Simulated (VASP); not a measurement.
Crystal: K2Se.

```xyz
3
Lattice="0.0000 3.8380 3.8380 3.8380 0.0000 3.8380 3.8380 3.8380 0.0000" Properties=species:S:1:pos:R:3 pbc="T T T"
Se    0.0000    0.0000    0.0000
K     5.7570    5.7570    5.7570
K     1.9190    1.9190    1.9190
```

Base run:

```yaml
Program: VASP 6.6.1
Functional: HSE03
Potentials_or_basis: VASP PAW PBE potentials, release 64 (Se, K_sv)
Cutoff: 520 eV
k_mesh: 4 × 4 × 4
Occupations: gaussian, width 0.02 eV
Spin: no spin polarisation
```

Its results: band gap on the k mesh 2.82 eV, indirect (least direct gap 2.94 eV); pressure 0.2 GPa.

Q: The run is repeated on the same cell with these changes: functional from HSE03 to HSE06. What comes out?

A: Band gap on the k mesh 3.03 eV, indirect (least direct gap 3.15 eV); pressure 0.2 GPa.

Caveats: the PAW data sets were made with another functional, which shifts forces and pressure a little.

Time and hardware: two timed runs behind this (inputs of 3 atoms) took 15 min of wall time each, on 4 MPI ranks of Intel Xeon 6975P-C (Granite Rapids). The hosts were shared, so the times are rough.
